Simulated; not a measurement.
# SiS2: equal strain of all cell vectors

The task here is to estimate one member of a computed series from the others.

Program: an electronic-structure code. Level of theory: DFT PBEsol, scalar-relativistic, plane waves, PAW. These are calculated values, not measurements.

2 further runs of the same task are left out: 2 set aside as unsound or not needed.

## The structure to begin with

The structure is tetragonal, space group I-42d (No. 122). Conventional cell: a = 5.500 Å, b = 5.500 Å, c = 8.608 Å, α = 90.00°, β = 90.00°, γ = 90.00°. Around Si (site symmetry -4) lie 4 S at 2.14 Å. S (site symmetry 2) has 2 Si at 2.14 Å in its first shell of neighbours.

Structure file:

```cif
data_structure
_symmetry_space_group_name_H-M 'P 1'
_symmetry_Int_Tables_number 1
_cell_length_a 5.5001
_cell_length_b 5.5001
_cell_length_c 8.6084
_cell_angle_alpha 90.000
_cell_angle_beta 90.000
_cell_angle_gamma 90.000
_cell_volume 260.41
loop_
_atom_site_label
_atom_site_type_symbol
_atom_site_fract_x
_atom_site_fract_y
_atom_site_fract_z
_atom_site_occupancy
Si1 Si 0.00000 0.00000 0.00000 1
Si2 Si 0.00000 0.50000 0.25000 1
Si3 Si 0.50000 0.50000 0.50000 1
Si4 Si 0.50000 0.00000 0.75000 1
S1 S 0.22529 0.25000 0.12500 1
S2 S 0.75000 0.27471 0.37500 1
S3 S 0.77471 0.75000 0.12500 1
S4 S 0.25000 0.72529 0.37500 1
S5 S 0.72529 0.75000 0.62500 1
S6 S 0.25000 0.77471 0.87500 1
S7 S 0.27471 0.25000 0.62500 1
S8 S 0.75000 0.22529 0.87500 1
```

The first run:

Input file input.yaml:

```yaml
crystal:
  lattice:
    - [5.5000514287, 0.0, 0.0]
    - [0.0, 5.5000514287, 0.0]
    - [0.0, 0.0, 8.6083911652]
  atoms:
    - { symbol: Si, position: [0.0, 0.0, 0.0] }
    - { symbol: Si, position: [0.0, 0.5, 0.25] }
    - { symbol: Si, position: [0.5, 0.5, 0.5] }
    - { symbol: Si, position: [0.5, 0.0, 0.75] }
    - { symbol: S, position: [0.2252909784, 0.25, 0.125] }
    - { symbol: S, position: [0.75, 0.2747090216, 0.375] }
    - { symbol: S, position: [0.7747090216, 0.75, 0.125] }
    - { symbol: S, position: [0.25, 0.7252909784, 0.375] }
    - { symbol: S, position: [0.7252909784, 0.75, 0.625] }
    - { symbol: S, position: [0.25, 0.7747090216, 0.875] }
    - { symbol: S, position: [0.2747090216, 0.25, 0.625] }
    - { symbol: S, position: [0.75, 0.2252909784, 0.875] }
basis:
  ecutwfc: 420
kpoints:
  mp_grid: { grid: [4, 4, 4] }
hamiltonian:
  xc: pbesol
scf:
  occupations: { method: gaussian, width: 0.02 }
output:
  forces: true
  stress: true
  eigenvalues: true
```

Run with:

```bash
$ dft run input.yaml --threads 1 --pin off --max-ram 2560MiB --backend cpu --events-out ev --progress --plain --runs-dir out
```

Among the steps run: The unstrained reference; The gap over the whole zone; Strain -1.5 %; Seeking the band edges at -1.5 %; Strain +1.5 %; The gap over the whole zone at +1.5 %; The cell strained by -3.0 %; The gap over the whole zone at -3.0 %; Strain +3.0 %; Band edges over the zone at +3.0 %; The cell strained by -4.5 %; Band edges over the zone at -4.5 %; Strain +4.5 %; Band edges over the zone at +4.5 %.

One table of the session follows, with a row left open; its other results are not shown here.

It belongs to the step «Energy, stress and gap against strain». Lengths are those of the vectors of the cell that was run; stresses in GPa:

| strain (%) | ΔE (meV/atom) | a (Å) | b (Å) | c (Å) | gap (eV) |
| --- | --- | --- | --- | --- | --- |
| -4.5 | 42.0 | 5.253 | 5.253 | 8.221 | 2.13 |
| -3.0 | 17.5 | 5.335 | 5.335 | 8.350 | 2.44 |
| -1.5 | ? | ? | ? | ? | ? |
| +0.0 | 0.0 | 5.500 | 5.500 | 8.608 | 2.90 |
| +1.5 | 3.7 | 5.583 | 5.583 | 8.738 | 3.09 |
| +3.0 | 13.9 | 5.665 | 5.665 | 8.867 | 3.17 |
| +4.5 | 29.8 | 5.748 | 5.748 | 8.996 | 3.16 |

Q: Estimate the row for strain (%) = -1.5 from the others.

Worked estimate for «ΔE (meV/atom)». A straight line through the neighbours (-3.0, 17.5) and (0.0, 0.0) gives 17.5 + (0.0 − 17.5) × (-1.5 + 3.0) / (0.0 + 3.0) = 8.8; a parabola fitted to 4 rows on both sides gives 4.0.

As computed: ΔE (meV/atom): 4.1; a (Å): 5.418; b (Å): 5.418; c (Å): 8.479; gap (eV): 2.68. In «ΔE (meV/atom)» the line misses by +4.7 and the parabola by -0.1.

ΔE is over the unstrained cell. Stress in GPa, positive in compression, on the Cartesian axes of the input. Gaps are Kohn-Sham gaps over the whole zone.

Caveats from the session: The gap runs from 2.13 eV at -4.5 % through 2.90 to 3.16 eV at +4.5 %. Warnings in the runs' records: stress scf threshold loose.

Timing: 14 of the runs behind this (inputs of 12 atoms) took 9 to 77 s of wall time each (median 49 s), on one thread of Intel Xeon Platinum 8488C (Sapphire Rapids). For example: PBEsol single point, 9 s; PBEsol relaxation (6 runs), 30 to 43 s each. This isn't a like-for-like benchmark. The hosts were shared with other jobs. The program was a development build.
